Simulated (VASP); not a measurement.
# Cu3N (strained measured structure), r²SCAN single-point calculation: VASP's output and the unnamed code's

POSCAR

```
Cu N
 1.0000000000000000
     3.5680708689000000    0.0000000000000000    0.0000000000000000
     0.0000000000000000    3.5680708689000000    0.0000000000000000
     0.0000000000000000    0.0000000000000000    3.5680708689000000
 Cu  N
   3   1
Cartesian
  1.7840354344500000  0.0000000000000000  0.0000000000000000
  0.0000000000000000  1.7840354344500000  0.0000000000000000
  0.0000000000000000  0.0000000000000000  1.7840354344500000
  0.0000000000000000  0.0000000000000000  0.0000000000000000
```

VASP ran with the recommended PBE PAW datasets (38 valence electrons in the cell).

From OUTCAR

```
k-points           NKPTS =     20   k-points in BZ     NKDIM =     20   number of bands    NBANDS=     27

   NELECT =      38.0000    total number of electrons

   dimension x,y,z NGX =    28 NGY =   28 NGZ =   28
   dimension x,y,z NGXF=    56 NGYF=   56 NGZF=   56

  energy-cutoff  :      520.00
  volume of cell :       45.43
      direct lattice vectors                 reciprocal lattice vectors
     3.568070869  0.000000000  0.000000000     0.280263492  0.000000000  0.000000000
     0.000000000  3.568070869  0.000000000     0.000000000  0.280263492  0.000000000
     0.000000000  0.000000000  3.568070869     0.000000000  0.000000000  0.280263492

 k-points in reciprocal lattice and weights: KPOINTS created by Atomic Simulation Env
   0.00000000  0.00000000  0.00000000       0.005
   0.16666667  0.00000000  0.00000000       0.028
   0.33333333  0.00000000  0.00000000       0.028
   0.50000000  0.00000000  0.00000000       0.014
   0.16666667  0.16666667  0.00000000       0.056
   0.33333333  0.16666667  0.00000000       0.111
   0.50000000  0.16666667  0.00000000       0.056
   0.33333333  0.33333333  0.00000000       0.056
   ...

 E-fermi :   7.0031

 k-point     1 :       0.0000    0.0000    0.0000
  band No.  band energies     occupation
      1     -12.6899      2.00000
      2       0.3327      2.00000
      3       0.9444      2.00000
      4       0.9444      2.00000
      5       0.9444      2.00000
      6       1.8382      2.00000
      7       1.8382      2.00000
      8       1.8382      2.00000
      9       2.4669      2.00000
     10       2.4669      2.00000
     11       3.7986      2.00000
     12       3.7986      2.00000
     13       3.9715      2.00000
     14       3.9715      2.00000
     15       3.9715      2.00000
     16       4.6386      2.00000
     17       4.6386      2.00000
     18       4.6386      2.00000
     19       4.7758      2.00000
     20       8.9482      0.00000
     21      13.7074      0.00000
     22      13.7074      0.00000
     23      14.5229      0.00000
     24      14.5229      0.00000
     25      14.5229      0.00000
     26      21.4647      0.00000
     27      21.4647      0.00000

 k-point     2 :       0.1667    0.0000    0.0000
  band No.  band energies     occupation
      1     -12.5515      2.00000
      2      -0.2739      2.00000
      3       0.5585      2.00000
      4       0.5585      2.00000
      5       0.7441      2.00000
      6       1.8751      2.00000
      7       2.2035      2.00000
      8       2.2035      2.00000
      9       2.4844      2.00000
     10       2.6188      2.00000
     11       3.8016      2.00000
     12       3.9314      2.00000
     13       3.9731      2.00000
     14       3.9731      2.00000
     15       4.1758      2.00000
     16       4.6388      2.00000
     17       4.6810      2.00000
     18       4.7505      2.00000
     19       4.7505      2.00000
     20       9.2460      0.00000
     21      12.1217      0.00000
     22      13.8891      0.00000
     23      14.6867      0.00000
     24      14.6867      0.00000
     25      16.4624      0.00000
     26      19.8870      0.00000
     27      20.1252      0.00000

 k-point     3 :       0.3333    0.0000    0.0000
  band No.  band energies     occupation
      1     -12.2499      2.00000
      2      -1.7308      2.00000
      3       0.1097      2.00000
      4       0.1097      2.00000
      5       1.3719      2.00000
      6       1.9536      2.00000
      7       2.4649      2.00000
      8       2.5682      2.00000
      9       2.5682      2.00000
     10       2.9943      2.00000
     11       3.8011      2.00000
     12       3.8463      2.00000
     13       3.9729      2.00000
     14       3.9729      2.00000
     15       4.0975      2.00000
     16       4.4286      2.00000
     17       4.6391      2.00000
     18       5.0383      2.00000
     19       5.0383      2.00000
     20       9.6235      0.00000
     21      11.0776      0.00000
     22      14.4854      0.00000
     23      15.0411      0.00000
     24      15.0411      0.00000
     25      17.5233      0.00000
     26      18.5218      0.00000
     27      18.5218      0.00000

 ...

  Total       10.2265926     10.2265926     10.2265926     -0.0000000      0.0000000     -0.0000000
  in kB      360.6958299    360.6958299    360.6958299     -0.0000000      0.0000000     -0.0000000
  external PRESSURE =     360.6958299 kB  Pullay stress =       0.0000000 kB

 POSITION                                       TOTAL-FORCE (eV/Angst)
 -----------------------------------------------------------------------------------
      1.78404      0.00000      0.00000         0.000000      0.000000      0.000000
      0.00000      1.78404      0.00000         0.000000      0.000000      0.000000
      0.00000      0.00000      1.78404         0.000000      0.000000      0.000000
      0.00000      0.00000      0.00000         0.000000      0.000000      0.000000
 -----------------------------------------------------------------------------------
    total drift:                               -0.000000      0.000000     -0.000000

  FREE ENERGIE OF THE ION-ELECTRON SYSTEM (eV)
  ---------------------------------------------------
  free  energy   TOTEN  =       -39.8095133257 eV

  energy  without entropy=      -39.8077140059  energy(sigma->0) =      -39.80861367
```

The two codes use different PAW datasets and cutoffs. VASP's cell holds 38 valence electrons and the unnamed code's 62. The unnamed code's stress includes a Pulay correction; VASP's doesn't.

**Question.** What does the unnamed code give for the same cell and level of theory?

**Answer.** gap between bands v and c -0.42 eV (bands overlap: a metal); least direct gap 0.18 eV; pressure 34.4 GPa.

The unnamed code printed

```
SCF 1 converged in 8 iterations: F = -20276.747283 eV  dr2 = 4.47e-9
  greatest PAW one-centre occupation: 1.000 electrons in one spin orbital (limit 2), on the Cu atom at site 2 (counted from 0), in its partial waves of l = 0
NSCF: frozen V_eff on 7 k-points
SCF converged after 8 iterations
Free energy (F): -20276.747283 eV
Harris-Foulkes:  -20276.747283 eV  (|F-HF|=2.04e-9)
Internal energy: -20276.745493 eV  (E = F + TS)
E sigma→0 (E₀):  -20276.746388 eV
Entropy (-TS):   -0.001790 eV (-0.447 meV/atom)
Fermi energy:    14.617279 eV
--- Per-component energies (eV) ---
  E_band       = -1296.363207
  E_kinetic    = 1039.577572
  E_local      = -14501.154651  (includes V_loc(G=0)·N_el)
  E_nonlocal   = 1238.328469
  E_hartree    = 6425.300461
  E_xc         = -313.259692
  E_vxc        = -461.508132  (∫ρ·V_xc dr)
  E_paw        = -5164.705577  (= ΣΔE_a)
  E_vpaw       = -1493.970584  (= ΣTr[D̂ρ^β])
  E_aug_tail   = 0.000454  (compensation charges beyond the density's cutoff)
  E_vtau       = 31.755585  (kinetic-family band-sum trace: ∫τ·v_τ [+ j·A + Jᵃ·Aᵃ] dr)
  E_ewald      = -8999.899641
  E_core_change = -0.932889  (= ΣΔE_core)
  E_smearing   = -0.001790  (= −TS)
  E_closure    = 0.000000  (closes the sum)
  Σ components = -20276.747283   (vs F -20276.747283, Δ=0.00e0)
--- Forces (eV/Å), atoms counted from 1 ---
  atom   1  Cu     0.00000000    -0.00000000     0.00000000
  atom   2  Cu     0.00000000    -0.00000000    -0.00000000
  atom   3  Cu     0.00000000    -0.00000000    -0.00000000
  atom   4  N      0.00000000    -0.00000000     0.00000000
  max |Σ_I F_I| component: 1.21e-28 eV/Å
--- Stress (GPa, compression-positive) ---
       34.388949       0.000000       0.000000
       -0.000000      34.388949       0.000000
        0.000000       0.000000      34.388949
  P = ⅓ Tr σ = 34.3889 GPa (343.889 kbar)
--- Band table (eV; the first three rows and the last of 20) ---
  k-point 0: bands = ["-102.5017", "-102.4839", "-102.4839", "-58.6007", "-58.6007", "-58.6007", "-58.2055", "-58.2055", "-58.2055", "-58.1986", "-58.1986", "-58.1986", "-5.1385", "7.9181", "8.5300", "8.5300", "8.5300", "9.4456", "9.4456", "9.4456", "10.0785", "10.0785", "11.4388", "11.4388", "11.5920", "11.5920", "11.5920", "12.2626", "12.2626", "12.2626", "12.4064", "16.5670", "21.2911", "21.2911", "22.0924", "22.0924"]
  k-point 1: bands = ["-102.5007", "-102.4850", "-102.4839", "-58.6001", "-58.6001", "-58.5995", "-58.2070", "-58.2053", "-58.2053", "-58.1994", "-58.1994", "-58.1988", "-4.9977", "7.3086", "8.1464", "8.1464", "8.3347", "9.4827", "9.8097", "9.8097", "10.0965", "10.2316", "11.4419", "11.5516", "11.5934", "11.5934", "11.8091", "12.2628", "12.3108", "12.3720", "12.3720", "16.8618", "19.7071", "21.4719", "22.2577", "22.2577"]
  k-point 2: bands = ["-102.4980", "-102.4877", "-102.4839", "-58.5987", "-58.5987", "-58.5971", "-58.2101", "-58.2050", "-58.2050", "-58.2011", "-58.2011", "-58.1991", "-4.6907", "5.8465", "7.6972", "7.6972", "8.9659", "9.5617", "10.0748", "10.1774", "10.1774", "10.6101", "11.4415", "11.4660", "11.5932", "11.5932", "11.7229", "12.0565", "12.2632", "12.6537", "12.6537", "17.2275", "18.6779", "22.0653", "22.6191", "22.6191"]
  k-point 19: bands = ["-102.4898", "-102.4898", "-102.4898", "-58.6854", "-58.5507", "-58.5507", "-58.2416", "-58.2416", "-58.2416", "-58.1688", "-58.1688", "-58.1688", "-3.1894", "4.7196", "4.7196", "4.7196", "9.8099", "10.7178", "10.7178", "10.7178", "10.7515", "10.7515", "10.7515", "11.8643", "11.8643", "12.2471", "12.2471", "12.2471", "14.8214", "14.8214", "14.8214", "15.0077", "15.0077", "15.0077", "21.2309", "24.7736"]
```

Cost: the r2SCAN single point behind this (4 atoms in its input) took 79 s (wall time) on one MPI rank of Intel Xeon Platinum 8488C. Command: `mpirun -np 1 vasp_std`. The host was shared with other jobs, which can slow a run.
